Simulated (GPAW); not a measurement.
Runs of GPAW 26.7.0 on SnS2 (Berndtite-2T). It takes space group P-3m1 (No. 164, trigonal). Conventional cell: a = 3.639 Å, b = 3.639 Å, c = 5.868 Å, α = 90.00°, β = 90.00°, γ = 120.00°. Sn (site symmetry -3m) has 6 S at 2.56 Å as nearest neighbours. Around S (site symmetry 3m) lie 3 Sn at 2.56 Å. 

```tsv
task	level	potentials or basis	cell	k mesh	cutoff (eV)	smearing	maxiter	convergence	supercell	supercell k mesh	displacement	other keys	mesh quality	gap on the mesh (eV)	pressure (GPa)	largest force (eV/Å)
phonons	PBE	GPAW PAW data sets (gpaw-data 1.2.1), newer versions, pw	atoms relaxed	8 × 8 × 5	510	fermi-dirac 0.05 eV	150	density=1e-06 eigenstates=1e-09	1 × 1 × 1	8 × 8 × 5	0.03	-	not flagged	1.44	3.0	-
gruneisen	LDA	the program's PAW data sets (release 1.2.1) made for this functional, newer versions, pw	relaxed	7 × 7 × 4	510	fermi-dirac 0.05 eV	150	density=1e-06 eigenstates=1e-09	1 × 1 × 1	7 × 7 × 4	0.02	-	not flagged	1.12	0.0	-
electron localisation function	SCAN	GPAW PAW data sets (gpaw-data 1.2.1), newer versions, pw	as given	7 × 7 × 4	600	fermi-dirac 0.05 eV	150	-	-	-	-	-	not flagged	1.74	1.6	0.06
Born charges	PBEint	PAW data sets generated in the run's folder for this functional, pw	relaxed	4 × 4 × 3	510	fermi-dirac 0.01 eV	150	density=1e-06 eigenstates=1e-09	-	-	0.01	-	coarse	(a)	0.0	-
electron localisation function	PBEint	PAW data sets generated in the run's folder for this functional, pw	as given	4 × 4 × 3	510	fermi-dirac 0.01 eV	150	-	-	-	-	-	coarse	(b)	1.9	0.02
Wannier functions	SCAN	GPAW PAW data sets (gpaw-data 1.2.1), newer versions, pw	as given	7 × 7 × 4	600	fermi-dirac 0.05 eV	75	-	-	-	-	several, not listed	not flagged	1.74	1.6	0.06
```

Alike in all rows: no spin polarisation.

**Question.** Fill in the values left out.

**Answer.** (a) 1.62; (b) 1.39.

Caveats: some runs use coarse meshes; spin-orbit coupling is left out, which moves the levels of the heavy elements; an odd mesh through Γ misses points on the zone boundary, where band edges often lie; the cutoff is short for stress and forces, so pressures can be off by a GPa or more (some runs); the LO-TO splitting is left out (some runs); the PAW data sets were made with another functional, which shifts forces and pressure a little (some runs); this functional lacks dispersion, which binds the layers, so the pressure and a relaxed spacing across them are unreliable (some runs); the density grid can change from cell to cell, which puts small steps into energies and stress (some runs).

A k mesh can miss the band edges, and the runs leave out spin-orbit coupling on Sn.

Timing: 6 timed runs behind this took 7.6 s to 16 min of wall time each (median 5.2 min), on one thread of Arm Neoverse V1 or Intel Xeon Platinum 8488C (Sapphire Rapids). For example: PBE phonon run, 6.8 min. The hosts were shared with other jobs.
